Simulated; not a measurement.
Runs of the program on TlI. The structure is cubic, space group Pm-3m (No. 221). The conventional cell has a = 4.198 Å, b = 4.198 Å, c = 4.198 Å, α = 90.00°, β = 90.00°, γ = 90.00°. Tl (site symmetry m-3m) is surrounded by 8 I at 3.64 Å. Around I (site symmetry m-3m) lie 8 Tl at 3.64 Å.

| task | level | potentials or basis | k mesh | cutoff (eV) | basis error allowed | gap on the mesh (eV) | pressure (GPa) | V0 of scaled cells (Å³/atom) | B0 (GPa) |
| --- | --- | --- | --- | --- | --- | --- | --- | --- | --- |
| equation of state | r2SCAN | all-electron LAPW, scalar-relativistic | 6 × 6 × 6 | - | 0.001 eV/atom | - | - | 38.25 | (c) |
| single point | PBE0 | all-electron PAW datasets made for the crystal | 4 × 4 × 4 | 290 | - | 2.88 | 1.1 | - | - |
| single point | HSE06 | all-electron PAW datasets made for the crystal | 4 × 4 × 4 | 290 | - | 2.25 | 1.1 | - | - |
| band structure | LDA | all-electron LAPW, scalar-relativistic | 6 × 6 × 6 | 128 | 0.001 eV/atom | 1.47 | -2.1 | - | - |
| band structure | r2SCAN | all-electron LAPW, scalar-relativistic | 6 × 6 × 6 | 128 | 0.001 eV/atom | 1.96 | (b) | - | - |
| equation of state | PBEsol | all-electron LAPW, scalar-relativistic | 6 × 6 × 6 | - | 0.001 eV/atom | - | - | (a) | 23 |

Alike in all rows: no spin polarisation; cell as given; smearing fermi-dirac 0.05 eV.

**Question.** Fill in the values left out.

**Answer.** (a) 35.42; (b) 0.7; (c) 20.

Caveats: spin-orbit coupling is left out, which as a rule narrows the gap of such compounds by several tenths of an eV (some runs).

A k mesh can miss the band edges, and the runs leave out spin-orbit coupling on I, Tl.

The runs don't all hold the same shells in valence.

Runs at the PBE level aren't shown here.

Wall time of the runs with 2 atoms in the input: LDA band structure, 14 s; r2SCAN band structure, 19 s; PBEsol equation of state, 29 s; r2SCAN equation of state, 43 s; HSE06 single point, 2.2 min; PBE0 single point, 3.3 min. They ran on one thread of AMD EPYC 7R43 (Zen 3) or Intel Xeon Platinum 8488C (Sapphire Rapids). Each time covers all that its run computed. The hosts were shared, and the program was a development build.
